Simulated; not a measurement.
**Trial inputs on Ti₂Pd**

All trials start from this input:

```yaml
crystal:
  lattice:
    - [-1.545, 1.545, 5.027]
    - [1.545, -1.545, 5.027]
    - [1.545, 1.545, -5.027]
  atoms:
    - { symbol: Ti, position: [0.34, 0.34, 0.0] }
    - { symbol: Ti, position: [0.66, 0.66, 0.0] }
    - { symbol: Pd, position: [0.0, 0.0, 0.0] }
basis:
  ecutwfc: 420
kpoints:
  mp_grid: { grid: [6, 6, 6] }
hamiltonian:
  xc: pbe
scf:
  occupations: { method: gaussian, width: 0.1 }
output:
  forces: true
  stress: true
  eigenvalues: true
```

Command:

```bash
dft run input.yaml --threads 1 --pin off --max-ram 1331MiB --backend cpu --events-out ev --progress --plain --runs-dir out
```

The run converges in 6 SCF iterations on 30 irreducible k-points: pressure 2.70 GPa, largest force 0.652 eV/Å, no gap.

Settings here are deliberately varied, not converged. Each trial's input is given as a difference from the reference's; energies are extrapolated to zero smearing where there is one, and pressure is positive in compression. Charged cells sit in a uniform background, and their pressures hang on that convention.

Trial 1:

```diff
 basis:
-  ecutwfc: 420
+  ecutwfc: "41 Ry"
 kpoints:
-  mp_grid: { grid: [6, 6, 6] }
+  mp_grid: { grid: [4, 4, 4] }
 hamiltonian:
+  dispersion: none
 scf:
+  mixing: { q_tf: 0.52 }
+  initial_density: { chi_scale: 0, normalization: atom }
+  max_iter: 99
+accuracy: low
```

What happens?

The run converges in 12 SCF iterations on 13 irreducible k-points: pressure 2.76 GPa, largest force 0.364 eV/Å, no gap.

Trial 2:

```diff
 kpoints:
-  mp_grid: { grid: [6, 6, 6] }
+  mp_grid: { grid: [4, 1, 4] }
 scf:
+  max_iter: 60
```

How does this run end?

The run converges in 7 SCF iterations on 7 irreducible k-points: energy 50.5 meV per atom above the reference, pressure 1.52 GPa, largest force 0.775 eV/Å, no gap. It warns that the mesh lowers the symmetry.

Trial 3:

```diff
 basis:
-  ecutwfc: 420
+  ecutwfc: 500
 hamiltonian:
-  xc: pbe
+  xc: r2scan
```

What happens?

The run converges in 8 SCF iterations on 30 irreducible k-points: pressure 0.21 GPa, largest force 0.580 eV/Å, no gap.

Trial 4:

```diff
 hamiltonian:
-  xc: pbe
+  xc: lda
 scf:
+  max_iter: 30
+  convergence: { dr2_threshold: "1e-10 eV" }
 output:
-  forces: true
+  forces: false
```

What happens?

The run converges in 9 SCF iterations on 30 irreducible k-points: pressure -8.05 GPa, no gap.

Trial 5:

```diff
 kpoints:
-  mp_grid: { grid: [6, 6, 6] }
+  mp_grid: { grid: [7, 1, 5] }
 hamiltonian:
+  dispersion: d4
```

What does the program give?

The run converges in 6 SCF iterations on 18 irreducible k-points: pressure -1.71 GPa, largest force 1.238 eV/Å, no gap. It warns that the mesh lowers the symmetry.

Trial 6 (volume scaled):

```diff
 crystal:
   lattice:
-    - [-1.545, 1.545, 5.027]
-    - [1.545, -1.545, 5.027]
-    - [1.545, 1.545, -5.027]
+    - [-1.5278145504, 1.5278145504, 4.97108333]
+    - [1.5278145504, -1.5278145504, 4.97108333]
+    - [1.5278145504, 1.5278145504, -4.97108333]
+  symmetry: { detect: false }
 basis:
-  ecutwfc: 420
+  ecutwfc: 360
 kpoints:
-  mp_grid: { grid: [6, 6, 6] }
+  mp_grid: { grid: [2, 2, 2] }
```

How does this run end?

The run converges in 11 SCF iterations on 8 irreducible k-points: energy 354 meV per atom above the reference, pressure 10.73 GPa, largest force 0.053 eV/Å, no gap. It warns that the cutoff lies under the recommended one, 420 eV for these potentials.

Trial 7 (atoms moved):

```diff
 crystal:
   atoms:
-    - { symbol: Ti, position: [0.34, 0.34, 0.0] }
-    - { symbol: Ti, position: [0.66, 0.66, 0.0] }
-    - { symbol: Pd, position: [0.0, 0.0, 0.0] }
+    - { symbol: Ti, position: [0.4006826359, 0.3741789204, 0.0915714438] }
+    - { symbol: Ti, position: [0.6743971123, 0.6617729147, 0.031347711] }
+    - { symbol: Pd, position: [0.023867821, 0.0370808011, 0.036009334] }
 kpoints:
-  mp_grid: { grid: [6, 6, 6] }
+  mp_grid: { grid: [4, 4, 4] }
 scf:
+  max_iter: 80
+  convergence: { dr2_threshold: "1e-10 eV" }
 output:
-  eigenvalues: true
+  eigenvalues: false
```

What happens?

The run converges in 9 SCF iterations on 36 irreducible k-points: energy 56.7 meV per atom above the reference, pressure 5.25 GPa, largest force 1.693 eV/Å.

Trial 8 (volume scaled):

```diff
 crystal:
   lattice:
-    - [-1.545, 1.545, 5.027]
-    - [1.545, -1.545, 5.027]
-    - [1.545, 1.545, -5.027]
+    - [-1.4031015024, 1.4031015024, 4.5653017816]
+    - [1.4031015024, -1.4031015024, 4.5653017816]
+    - [1.4031015024, 1.4031015024, -4.5653017816]
 scf:
+  n_extra_bands: 30
+  max_iter: 40
```

What does the program give?

The run converges in 6 SCF iterations on 30 irreducible k-points: energy 856 meV per atom above the reference, pressure 82.99 GPa, largest force 2.464 eV/Å, no gap.

Trial 9:

```diff
 scf:
-  occupations: { method: gaussian, width: 0.1 }
+  occupations: { method: fermi_dirac, width: "0.02 Ry" }
```

What does the program give?

The run converges in 6 SCF iterations on 30 irreducible k-points: energy 16.6 meV per atom above the reference (the smearing is far too wide for the extrapolation to zero width), pressure 4.16 GPa, largest force 0.567 eV/Å, no gap.

Trial 10:

```diff
+total_charge: -1
 basis:
-  ecutwfc: 420
+  ecutwfc: "21 Ha"
 kpoints:
-  mp_grid: { grid: [6, 6, 6] }
+  mp_grid: { kspacing: 1.3 }
 hamiltonian:
-  xc: pbe
+  xc: r2scan
 scf:
+  n_extra_bands: 1
+  convergence: { dr2_threshold: "1e-4 eV" }
```

What does the program give?

The run converges in 8 SCF iterations on 6 irreducible k-points: pressure -12.05 GPa (with the neutralising background of the charged cell), largest force 1.276 eV/Å, no gap. It warns that the SCF threshold is loose for the forces; that the SCF threshold is loose for the stress.

Trial 11:

```diff
 basis:
-  ecutwfc: 420
+  ecutwfc: "23 Ry"
 kpoints:
-  mp_grid: { grid: [6, 6, 6] }
+  mp_grid: { grid: [6, 2, 3] }
```

How does this run end?

The run converges in 7 SCF iterations on 20 irreducible k-points: energy 63.4 meV per atom above the reference, pressure 2.18 GPa, largest force 0.704 eV/Å, no gap. It warns that the cutoff lies under the recommended one, 420 eV for these potentials; that the mesh lowers the symmetry.

Wall time of the runs with 3 atoms in the input: PBE+D4 single point, 3.9 s; PBE single point (8 runs), 2.5 to 9.1 s each; LDA single point, 6.5 s; r2SCAN single point (2 runs), 6.9 to 12 s each. They ran on one thread (processor not recorded). This isn't a like-for-like benchmark. The program was a development build.
